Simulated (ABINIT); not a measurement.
# TiPd (P4/mmm) in ABINIT: equation of state

Aim: energy against volume of TiPd in PBEsol, for its equilibrium volume and stiffness.

All numbers are computed with ABINIT 10.8.3 (patched build); they aren't measurements. Logs are shortened: lines on timing, memory, paths and dates and some standing lists are left out, and cuts for length are marked. The log counts tension as positive stress, the text compression.

## (1) The structure

Symmetry: P4/mmm, No. 123, tetragonal system. The conventional cell has a = 2.815 Å, b = 2.815 Å, c = 3.866 Å, α = 90.00°, β = 90.00°, γ = 90.00°. Pd (site symmetry 4/mmm) is surrounded by 8 Ti at 2.77 Å and 4 Pd at 2.81 Å. Ti (site symmetry 4/mmm) has 8 Pd at 2.77 Å and 4 Ti at 2.81 Å as nearest neighbours.

The cell comes from a database or a generator and needn't be the stable form of this composition.

## (2) Equation of state, PBEsol

The input, run.abi:

```
# Datasets: one volume each
ndtset 7
getwfk -1
scalecart1 3*0.9795861087
scalecart2 3*0.9864848297
scalecart3 3*0.9932883884
scalecart4 3*1.0000000000
scalecart5 3*1.0066227096
scalecart6 3*1.0131594038
scalecart7 3*1.0196128224

# Pseudopotentials
pp_dirpath "./"
pseudos "Pd.upf, Ti.upf"

# Structure
acell 3*1.0 Angstrom
rprim
     2.8147090400     0.0000000000     0.0000000000
     0.0000000000     2.8147090400     0.0000000000
     0.0000000000     0.0000000000     3.8657642400
ntypat 2
znucl 46 22
natom 2
typat 1 2
xred
     0.5000000000     0.5000000000     0.5000000000
     0.0000000000     0.0000000000     0.0000000000

# Plane-wave basis
ecut 1142.878222 eV

# k points
kptopt 1
ngkpt 9 9 7
nshiftk 1
shiftk 0.0 0.0 0.0

# Exchange and correlation
ixc -116133

# Bands and occupations
nband 19
occopt 3
tsmear 0.05 eV

# SCF cycle
nstep 100
tolvrs 1.0e-10

# Output
iomode 3
prtwf 1
prtden 0
prteig 0
prtebands 0
```

Potentials or basis: PseudoDojo NC SR PBEsol v0.4.1 standard.

Started as:

```
$ abinit run.abi > log 2>&1
```

run.abo:

```text
.Version 10.8.3 of ABINIT
 DATASET    1 : space group P4/m m m (#123); Bravais tP (primitive tetrag.)
================================================================================
 Values of the parameters that define the memory need for DATASET  1.
     intxc =       0    ionmov =       0      iscf =       7    lmnmax =       6
     lnmax =       6     mgfft =      45  mpssoang =       3    mqgrid =    3001
     natom =       2  nloc_mem =       1    nspden =       1   nspinor =       1
    nsppol =       1      nsym =      16    n1xccc =    2501    ntypat =       2
    occopt =       3   xclevel =       2
       mpw =        2542          nfft =       46080          nkpt =          60
================================================================================
================================================================================
[... 61 lines left out ...]
 DATASET    7 : space group P4/m m m (#123); Bravais tP (primitive tetrag.)
================================================================================
 Values of the parameters that define the memory need for DATASET  7.
     intxc =       0    ionmov =       0      iscf =       7    lmnmax =       6
     lnmax =       6     mgfft =      45  mpssoang =       3    mqgrid =    3001
     natom =       2  nloc_mem =       1    nspden =       1   nspinor =       1
    nsppol =       1      nsym =      16    n1xccc =    2501    ntypat =       2
    occopt =       3   xclevel =       2
       mpw =        2870          nfft =       46080          nkpt =          60
================================================================================
================================================================================

--------------------------------------------------------------------------------
------------- Echo of variables that govern the present computation ------------
--------------------------------------------------------------------------------
 -outvars: echo values of preprocessed input variables --------
            acell      1.8897261259E+00  1.8897261259E+00  1.8897261259E+00 Bohr
              amu      1.06420000E+02  4.78800000E+01
             ecut      4.20000000E+01 Hartree
           getwfk          -1
                       outvar_i_n : Printing only first  50 k-points.
              ixc     -116133
           jdtset        1    2    3    4    5    6    7
                       outvar_i_n : Printing only first  50 k-points.
         kptrlatt        9    0    0      0    9    0      0    0    7
          kptrlen1     4.68940241E+01
          kptrlen2     4.72242746E+01
          kptrlen3     4.75499696E+01
          kptrlen4     4.78712629E+01
          kptrlen5     4.81883004E+01
          kptrlen6     4.85012202E+01
          kptrlen7     4.88101535E+01
            natom           2
            nband          19
           ndtset           7
            ngfft          32      32      45
             nkpt          60
            nstep         100
             nsym          16
           ntypat           2
                       prtocc : prtvol=0, do not print more k-points.
           occopt           3
           prtden           0
        prtebands           0
           prteig           0
            rprim1     2.7572498756E+00  0.0000000000E+00  0.0000000000E+00
                       0.0000000000E+00  2.7572498756E+00  0.0000000000E+00
                       0.0000000000E+00  0.0000000000E+00  3.7868489490E+00
            rprim2     2.7766677680E+00  0.0000000000E+00  0.0000000000E+00
                       0.0000000000E+00  2.7766677680E+00  0.0000000000E+00
                       0.0000000000E+00  0.0000000000E+00  3.8135177780E+00
            rprim3     2.7958178062E+00  0.0000000000E+00  0.0000000000E+00
                       0.0000000000E+00  2.7958178062E+00  0.0000000000E+00
                       0.0000000000E+00  0.0000000000E+00  3.8398187319E+00
            rprim4     2.8147090400E+00  0.0000000000E+00  0.0000000000E+00
                       0.0000000000E+00  2.8147090400E+00  0.0000000000E+00
                       0.0000000000E+00  0.0000000000E+00  3.8657642400E+00
            rprim5     2.8333500406E+00  0.0000000000E+00  0.0000000000E+00
                       0.0000000000E+00  2.8333500406E+00  0.0000000000E+00
                       0.0000000000E+00  0.0000000000E+00  3.8913660739E+00
            rprim6     2.8517489328E+00  0.0000000000E+00  0.0000000000E+00
                       0.0000000000E+00  2.8517489328E+00  0.0000000000E+00
                       0.0000000000E+00  0.0000000000E+00  3.9166353926E+00
            rprim7     2.8699134285E+00  0.0000000000E+00  0.0000000000E+00
                       0.0000000000E+00  2.8699134285E+00  0.0000000000E+00
                       0.0000000000E+00  0.0000000000E+00  3.9415827875E+00
          spgroup         123
           tolvrs      1.00000000E-10
           tsmear      1.83746611E-03 Hartree
            typat      1  2
                       outvars : Printing only first  50 k-points.
           xangst1     1.3786249378E+00  1.3786249378E+00  1.8934244745E+00
                       0.0000000000E+00  0.0000000000E+00  0.0000000000E+00
           xangst2     1.3883338840E+00  1.3883338840E+00  1.9067588890E+00
                       0.0000000000E+00  0.0000000000E+00  0.0000000000E+00
           xangst3     1.3979089031E+00  1.3979089031E+00  1.9199093659E+00
                       0.0000000000E+00  0.0000000000E+00  0.0000000000E+00
           xangst4     1.4073545200E+00  1.4073545200E+00  1.9328821200E+00
                       0.0000000000E+00  0.0000000000E+00  0.0000000000E+00
           xangst5     1.4166750203E+00  1.4166750203E+00  1.9456830370E+00
                       0.0000000000E+00  0.0000000000E+00  0.0000000000E+00
           xangst6     1.4258744664E+00  1.4258744664E+00  1.9583176963E+00
                       0.0000000000E+00  0.0000000000E+00  0.0000000000E+00
           xangst7     1.4349567143E+00  1.4349567143E+00  1.9707913937E+00
                       0.0000000000E+00  0.0000000000E+00  0.0000000000E+00
            xcart1     2.6052235628E+00  2.6052235628E+00  3.5780536969E+00
                       0.0000000000E+00  0.0000000000E+00  0.0000000000E+00
            xcart2     2.6235708121E+00  2.6235708121E+00  3.6032520883E+00
                       0.0000000000E+00  0.0000000000E+00  0.0000000000E+00
            xcart3     2.6416649758E+00  2.6416649758E+00  3.6281028882E+00
                       0.0000000000E+00  0.0000000000E+00  0.0000000000E+00
            xcart4     2.6595146049E+00  2.6595146049E+00  3.6526178405E+00
                       0.0000000000E+00  0.0000000000E+00  0.0000000000E+00
            xcart5     2.6771277978E+00  2.6771277978E+00  3.6768080677E+00
                       0.0000000000E+00  0.0000000000E+00  0.0000000000E+00
            xcart6     2.6945122315E+00  2.6945122315E+00  3.7006841136E+00
                       0.0000000000E+00  0.0000000000E+00  0.0000000000E+00
            xcart7     2.7116751925E+00  2.7116751925E+00  3.7242559855E+00
                       0.0000000000E+00  0.0000000000E+00  0.0000000000E+00
             xred      5.0000000000E-01  5.0000000000E-01  5.0000000000E-01
                       0.0000000000E+00  0.0000000000E+00  0.0000000000E+00
            znucl       46.00000   22.00000

================================================================================

 chkinp: Checking input parameters for consistency, jdtset=   1.

 chkinp: Checking input parameters for consistency, jdtset=   2.
[... 29 lines left out ...]
 getcut: wavevector=  0.0000  0.0000  0.0000  ngfft=  32  32  45
         ecut(hartree)=     42.000   => boxcut(ratio)=   2.10516

--- Pseudopotential description ------------------------------------------------
- pspini: atom type   1  psp file is ./Pd.upf
12 -116133 2 -1 1238                          pspcod,pspxc,lmax,lloc,mmax
     nproj     2     2     2

- pspini: atom type   2  psp file is ./Ti.upf
12 -116133 2 -1 1586                          pspcod,pspxc,lmax,lloc,mmax
     nproj     2     2     2

   1.22825428E+03                                ecore*ucvol(ha*bohr**3)
--------------------------------------------------------------------------------

================================================================================

--- !BeginCycle
iteration_state: {dtset: 1, }
solver: {iscf: 7, nstep: 100, nline: 4, wfoptalg: 0, }
tolerances: {tolvrs: 1.00E-10, }
...
[... 1053 lines left out ...]
-Cartesian components of stress tensor (GPa)         [Pressure= -1.2027E+01 GPa]
- sigma(1 1)=  1.14678648E+01  sigma(3 2)=  0.00000000E+00
- sigma(2 2)=  1.14678648E+01  sigma(3 1)=  0.00000000E+00
- sigma(3 3)=  1.31457477E+01  sigma(2 1)=  0.00000000E+00

== END DATASET(S) ==============================================================
================================================================================

 -outvars: echo values of variables after computation  --------
            acell      1.8897261259E+00  1.8897261259E+00  1.8897261259E+00 Bohr
           etotal1    -1.9420398852E+02
           etotal2    -1.9420471350E+02
           etotal3    -1.9420488053E+02
           etotal4    -1.9420454942E+02
           etotal5    -1.9420377392E+02
           etotal6    -1.9420260196E+02
           etotal7    -1.9420107680E+02
            fcart1    -0.0000000000E+00 -0.0000000000E+00 -0.0000000000E+00
                      -0.0000000000E+00 -0.0000000000E+00 -0.0000000000E+00
            fcart2    -0.0000000000E+00 -0.0000000000E+00 -0.0000000000E+00
                      -0.0000000000E+00 -0.0000000000E+00 -0.0000000000E+00
            fcart3    -0.0000000000E+00 -0.0000000000E+00 -0.0000000000E+00
                      -0.0000000000E+00 -0.0000000000E+00 -0.0000000000E+00
            fcart4    -0.0000000000E+00 -0.0000000000E+00 -0.0000000000E+00
                      -0.0000000000E+00 -0.0000000000E+00 -0.0000000000E+00
            fcart5    -0.0000000000E+00 -0.0000000000E+00 -0.0000000000E+00
                      -0.0000000000E+00 -0.0000000000E+00 -0.0000000000E+00
[... 38 lines left out ...]
                       0.0000000000E+00  0.0000000000E+00  0.0000000000E+00
           xangst1     1.3786249378E+00  1.3786249378E+00  1.8934244745E+00
                       0.0000000000E+00  0.0000000000E+00  0.0000000000E+00
           xangst2     1.3883338840E+00  1.3883338840E+00  1.9067588890E+00
                       0.0000000000E+00  0.0000000000E+00  0.0000000000E+00
           xangst3     1.3979089031E+00  1.3979089031E+00  1.9199093659E+00
                       0.0000000000E+00  0.0000000000E+00  0.0000000000E+00
           xangst4     1.4073545200E+00  1.4073545200E+00  1.9328821200E+00
                       0.0000000000E+00  0.0000000000E+00  0.0000000000E+00
           xangst5     1.4166750203E+00  1.4166750203E+00  1.9456830370E+00
                       0.0000000000E+00  0.0000000000E+00  0.0000000000E+00
           xangst6     1.4258744664E+00  1.4258744664E+00  1.9583176963E+00
                       0.0000000000E+00  0.0000000000E+00  0.0000000000E+00
           xangst7     1.4349567143E+00  1.4349567143E+00  1.9707913937E+00
                       0.0000000000E+00  0.0000000000E+00  0.0000000000E+00
             xred      5.0000000000E-01  5.0000000000E-01  5.0000000000E-01
                       0.0000000000E+00  0.0000000000E+00  0.0000000000E+00
 Calculation completed.
```

It took 13 min on 1 thread of Arm Neoverse V1, shared host; peak memory 0.15 GiB.

What came out:

```yaml
Equilibrium_volume: 14.95 Å³/atom
Bulk_modulus_at_fixed_shape_and_positions: 176 GPa
Pressure_derivative_of_the_bulk_modulus: 4.6
```

Energy against volume, from the lowest point:
| volume (Å³/atom) | energy (meV/atom) |
| --- | --- |
| 14.395 | 12.14 |
| 14.701 | 2.27 |
| 15.007 | 0.00 |
| 15.313 | 4.51 |
| 15.620 | 15.06 |
| 15.926 | 31.00 |
| 16.232 | 51.75 |

Caveat: pressures at fixed basis lie under the slope of the energies; the cell was scaled at fixed shape and fractional positions, which overstates the stiffness of a crystal with free parameters, most of all of layers and chains.
